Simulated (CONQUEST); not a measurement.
CdO (Monteponite) under changes of volume

One of the cells (13.229 Å³/atom); the others are scaled copies at fixed shape and fractional positions:

```
CELL_PARAMETERS angstrom
3.34470 0.00000 0.00000
0.00000 3.34470 0.00000
0.00000 0.00000 4.73012
ATOMIC_POSITIONS crystal
Cd 0.00000 0.00000 0.00000
Cd 0.50000 0.50000 0.50000
O 0.00000 0.00000 0.50000
O 0.50000 0.50000 0.00000
```

| Item | Value |
| --- | --- |
| Program | CONQUEST 1.3 |
| Functional | PBEsol |
| Potentials or basis | PseudoDojo NC PBEsol, DZP, grid of 36 × 36 × 60 points |
| k mesh | 8 × 8 × 6 |
| Occupations | fermi-dirac, width 0.05 eV |
| Spin | no spin polarisation |

```tsv
volume (Å³/atom)	energy over the lowest point (meV/atom)	pressure (GPa)
12.191	30.95	12.5
12.710	5.04	4.3
13.229	0.00	-1.1
13.488	?	?
13.748	12.62	-6.1
```

Problem. What does the run at 13.488 Å³/atom give?

Solution. Energy over the lowest point 4.45 meV/atom; pressure -3.9 GPa.

Worked out: A Birch-Murnaghan fit of order 2 (a polynomial in V^(-2/3)) to the other rows has its minimum at 13.10 Å³/atom with B0 = V·E''(V) = 142 GPa. It gives 4.37 meV/atom at 13.488 Å³/atom, against the run's 4.45, and -dE/dV = -3.9 GPa, against -3.9.

Energies are extrapolated to zero smearing.

Caveats: the basis of atomic orbitals isn't converged, which shifts pressures, moduli and gaps; the run breaks the cell's symmetry a little.

Time and hardware: 5 timed runs behind this (PBEsol equation of state) took 72 to 87 s of wall time each (median 81 s), on one thread of Intel Xeon 6975P-C (Granite Rapids). Launch command: `OMP_NUM_THREADS=1 Conquest`. The hosts were shared, so the times are rough.
